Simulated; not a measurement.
Input and command of a calculation (plane waves; scalar-relativistic PAW potentials unless the input names others):

```yaml
crystal:
  lattice:
    - [3.9922965569, 0.0, 0.0]
    - [0.0, 2.8726131159, 2.8764269196]
    - [0.0, -2.8726131159, 2.8764269196]
  atoms:
    - { symbol: Zr, position: [0.5, 0.5014771713, 0.5014771713] }
    - { symbol: Pb, position: [0.0, 0.9665196782, 0.9665196782] }
    - { symbol: O, position: [0.5, 0.019857066, 0.5608657718] }
    - { symbol: O, position: [0.5, 0.5608657718, 0.019857066] }
    - { symbol: O, position: [0.0, 0.5582793127, 0.5582793127] }
basis:
  ecutwfc: 420
kpoints:
  mp_grid: { grid: [6, 6, 6] }
hamiltonian:
  xc: pbesol
scf:
  occupations: { method: gaussian, width: 0.02 }
  max_iter: 2
output:
  forces: true
  eigenvalues: true
  stress: true
```

```bash
dft run input.yaml --threads 1 --pin off --max-ram 2560MiB --backend cpu --events-out ev --progress --plain --runs-dir out
```

Abridged log:
```
Basis set: ecut = 420 eV, 1317 PW (Γ), exchange–correlation on 54×60×60 points (8 copies of the dense FFT grid, shifted against one another)
Bands: 27, of which v1, the nominal top of the filled ones, is band 22 counted from 1 (21 counted from 0)
Symmetry: 4 space group operations
k-points: 52 of 216 (time reversal used)
SCF iter   1: F=—  HF=-17570.812149 eV  |F-HF|=—  |Δ(HF+E_count)|=         —  Δρ=1.83e-2  dr2=1.94e-1  ethr=1.77e-3  ⟨swp⟩=4.3  Hψ=14656  notcnv=0
SCF iter   2: F=—  HF=-17570.767341 eV  |F-HF|=—  |Δ(HF+E_count)|=   4.48e-2  Δρ=4.87e-3  dr2=8.95e-3  ethr=4.42e-4  ⟨swp⟩=4.2  Hψ=9547  notcnv=0
```

Question: What is wrong with this input?

Answer: The fault is too few SCF iterations (scf.max_iter: not typed → 2, the first being the value of the sound run). Setting it back cures it. The log, from which this was withheld above, says: «Error: did not converge after 2 iterations: dr2 = 8.95e-3 (threshold 1.00e-7), under the density mixer `msr1`, which `scf.mixing.algorithm: auto` chose by the deck's other keys (type `scf.mixing.algorithm: msr1` to keep it); raise `scf.max_iter`, which need not help a stalled SCF, or adjust the mixing (`scf.mixing`) or, under a smearing, its width (`scf.occupations.width` …» The run stopped without converging. A reference run on usual settings, whose relaxation ended at this geometry, converged, and the end of its own relaxation has pressure 15.01 GPa, largest force 0.004 eV/Å, gap on the mesh 2.51 eV (its cell was held, or driven to that pressure on purpose).

The run took 9.3 s on 1 thread of Arm Neoverse V1 (shared host), peak memory 0.32 GiB.